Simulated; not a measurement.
## TaN: pressure against volume scale

Periodic Kohn-Sham DFT of a crystal at fixed atoms, scaled to volume_scale times the given cell; pressure positive in compression, energy less spherical unpolarised free atoms, largest_vzz the field gradient of largest size among the nuclei. The results are calculated, by an electronic-structure code.

The cell before it is scaled or strained (space group P6_3/mmc, No. 194):
```
CELL_PARAMETERS angstrom
3.04800 0.00000 0.00000
-1.52400 2.63960 0.00000
0.00000 0.00000 4.91800
ATOMIC_POSITIONS crystal
Ta 0.00000 0.00000 0.00000
Ta 0.00000 0.00000 0.50000
N 0.33333 0.66667 0.25000
N 0.66667 0.33333 0.75000
```

Settings of every row: method frozen-core PAW; functional PBEsol; relativity scalar; k mesh 9x9x5; filling fermi-dirac; smearing width 0.01 eV; wave cutoff 420 eV; paw set soft_2.

Atom start moment: 0 on all atoms.

Limits: PAW files made with PBE; all rows lie far from zero pressure; field gradient without spin-orbit coupling on heavy atoms; no gap: field gradients move with the k mesh; no spin-orbit coupling on heavy atoms.

```
row  volume scale  V (Å³/atom)  pressure (GPa)  largest V_zz (1e21 V/m^2)
  1          0.94        9.298           84.63                    -19.208
  2          0.96        9.496          71.409                    -19.762
  3          0.98        9.694          59.444                    -20.271
  4          0.99        9.793          53.881                    -20.501
  5             1        9.892          48.577                     -20.73
  6          1.01        9.991               ?                          ?
  7          1.02        10.09          38.693                    -21.148
  8          1.04       10.288          29.717                    -21.518
  9          1.06       10.485          21.564                    -21.862
```

Question: what pressure should row 6 give?

Worked fit of pressure. Take u = (V_r/V)^(2/3) − 1 with V_r = 9.8425 Å³ an atom, which is twice the finite (Eulerian) strain; such expansions in the strain, on which the Birch-Murnaghan equation of state is built, carry the rest volume and the bulk modulus. The shown rows have u = 0.03867, 0.02418, 0.01019, 0.00337, -0.00334, -0.01642, -0.02908, -0.04128. Least squares give pressure = 51.1933 + 790.598 × u + 1841.88 × u² + 1875 × u³ GPa; a parabola predicts inner rows, each left out in turn, worse (root mean square 0.029 against 0.0068 GPa). The rows lie off it by 0.002, -0.004, 0.001, 0.002, 0.004, -0.007, 0.003, 0.000 (root mean square 0.0035 GPa). The withheld row has u = -0.00993, so the fit gives 51.1933 + 790.598 × (-0.00993) + 1841.88 × (-0.00993)² + 1875 × (-0.00993)³ = 43.522 GPa.

The calculation gave 43.518 GPa. The fit lies 0.004 GPa (0.0063 % of the column's range) above it; its largest miss of a shown row is 0.007 GPa.

The other values of row 6: largest V_zz -20.944 1e21 V/m^2.

Run times: 9 timed runs behind this (inputs of 4 atoms) needed 2.7 to 47 s of wall time each (median 2.9 s), on one thread of Intel Xeon Platinum 8488C (Sapphire Rapids). Launch command: `dft run input.yaml --threads 1 --pin off --max-ram 6144MiB --backend cpu --events-out ev --progress --plain --runs-dir out`. The hosts were shared, so the times are rough. The program was a development build.
